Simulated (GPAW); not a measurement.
Crystal: Na2S.

```
CELL_PARAMETERS angstrom
0.00000 3.27350 3.27350
3.27350 0.00000 3.27350
3.27350 3.27350 0.00000
ATOMIC_POSITIONS crystal
S 0.00000 0.00000 0.00000
Na 0.75000 0.75000 0.75000
Na 0.25000 0.25000 0.25000
```

* Program: GPAW 26.7.0
* Task: relaxation of cell and atoms
* Functional: PBEsol
* Dispersion: D4
* Potentials or basis: PAW data sets generated in the run's folder for this functional
* Cutoff: 800 eV
* Basis: pw
* k mesh: 7 × 7 × 7
* Occupations: fermi-dirac, width 0.05 eV
* Spin: no spin polarisation

At the start: pressure -0.9 GPa; volume 23.39 Å³/atom.

Question: How do energy, volume and symmetry change on relaxing?

Answer: Over 3 steps the energy falls by 2.0 meV/atom and the volume is 22.64 Å³/atom (-3.2 %); space group Fm-3m (No. 225, to 0.05 Å).

The path:
| step | energy change (eV) | largest force (eV/Å) | pressure (GPa) | volume (Å³) |
| --- | --- | --- | --- | --- |
| 1 | 0.0000 | 0.0000 | -0.90 | 70.16 |
| 2 | -0.0007 | 0.0000 | -0.85 | 70.02 |
| 3 | -0.0061 | 0.0000 | 0.03 | 67.91 |

Final structure:
```
S Na
1.0
     0.00000    3.23826    3.23826
     3.23826    0.00000    3.23826
     3.23826    3.23826    0.00000
S Na
1 2
Direct
  0.00000 0.00000 0.00000
  0.75000 0.75000 0.75000
  0.25000 0.25000 0.25000
```

Caveat: the real-space grid changes only in steps as the cell moves.

The PBEsol+D4 cell relaxation behind this (3 atoms in its input) took 1.8 min of wall time on one thread of Arm Neoverse V2. The host was shared with other jobs.
